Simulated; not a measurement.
## What holds solid CH4N2S together

These are results of DFT PBE+D3(BJ), scalar-relativistic, plane waves, PAW, not measurements.

Settings: cutoff 420 eV, Γ-centred mesh 4×4×4 on the computed 32-atom cell, Gaussian smearing of 0.02 eV; no spin polarisation.

Relaxed primitive cell: a = 7.46 Å, b = 8.57 Å, c = 5.45 Å, α = 90.00°, β = 90.00°, γ = 90.00°.

The relaxed cell holds 4 CH4N2S at 87.1 Å³ each. Per molecule the crystal lies 1.3481 eV below the molecule frozen in its crystal shape, and that shape lies 0.1167 eV above the relaxed free molecule.

Put the lattice energy together, estimate the enthalpy of sublimation and the cohesive energy density, and say what binds the crystal.

E_latt = −1.3481 + 0.1167 = -1.2314 eV = -118.8 kJ/mol: the molecule pays 8.7 % of its binding as strain. For rigid molecules with classical lattice modes the gas has 3 RT of translation and rotation plus RT of pV, the crystal 6 RT in its lattice modes, so ΔH_sub ≈ −E_latt − 2RT = 118.8 − 5.0 = 113.8 kJ/mol at 298 K (a solid that melts lower is measured colder, with a smaller RT term). The cohesive energy density is −E_latt per molar volume, 118.8 kJ/mol / 52.5 cm³/mol = 2264 MPa, and its root, 48 MPa^½, is the solid's counterpart of a solubility parameter (the liquid's is smaller). The D3 term adds -0.480 eV between molecules, 36 % of the binding at this geometry; electrostatics, hydrogen bonds or charge transfer in the functional itself give the rest. The share depends on the functional that the correction is paired with. The Kohn–Sham gap is 3.64 eV in the free molecule, 3.40 eV in the molecule frozen in its crystal shape and 3.42 eV on the crystal's mesh. The change of shape alone narrows it by 0.24 eV. From the frozen molecule to the crystal it shows little change.

Quantum lattice modes, thermal expansion and changes of the internal vibrations are left out, each worth up to a few kJ/mol.

Cost: 3 runs of about 9.4 core-minutes in all, on Arm Neoverse V1 (shared hosts).